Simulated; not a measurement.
CsHgCl$_{3}$: strain energy, fitted

CsHgCl$_{3}$, Pm-3m, a = 5.269 Å. The structure is a COD entry; whether it is the stable form wasn't checked. The program: PBEsol, PAW, 420 eV, Γ-centred 8×8×8 mesh on 5 atoms, Gaussian smearing 0.10 eV; no spin polarisation. Series: biaxial strain in the a-b plane, c and atoms relaxed; x is the strain in per cent. y is the free energy over the unstrained cell, V0 = 29.262 Å³/atom.

```
x (%) y (meV/atom)
 -4.5             ?
 -3.0         10.66
 -1.5          2.45
  0.0          0.00
  1.5          2.32
  3.0          8.80
  4.5         18.85
```

**Question.** Fit y = c2 x² + c3 x³ to the other rows, turn c2 into a modulus, and predict the missing energy.

**Answer.** Least squares on the rows shown. y = 1.0812 x² − 0.033526 x³. In eV per unit strain² c2 is 10.81; M is the biaxial modulus (E = M V0 ε²): 10.81 × 160.2 / (29.262) = 59 GPa. The unstrained cell keeps some stress along the strain, worth a slope of 0.06 meV/atom per %, which the form leaves out. At x = -4.5 the fit asked for gives 24.95 meV/atom. The run gave 26.13 meV/atom, so the fit is 1.18 meV/atom too low, 4.5 % of the span of the series, against an rms of 0.05 meV/atom on the fitted rows. The row lies outside the fitted range. With a term in x⁴ added, a fit to the same known rows predicts 25.14 meV/atom, no real gain.

Spin–orbit coupling is left out, which can shift energies with elements as heavy as these.

Symmetry holds off the tilts and polar distortions that many cubic perovskites undergo.

Wall time of the runs with 5 atoms in the input, where recorded: PBEsol single point, 11 s; PBEsol cell relaxation (6 runs), 72 to 92 s each. They ran on one thread of Arm Neoverse V1. Launch command: `dft run input.yaml --threads 1 --pin off --max-ram 2560MiB --backend cpu --events-out ev --progress --plain --runs-dir out`. The times give a sense of scale, and aren't a controlled comparison. The hosts were shared with other jobs. The program was a development build.
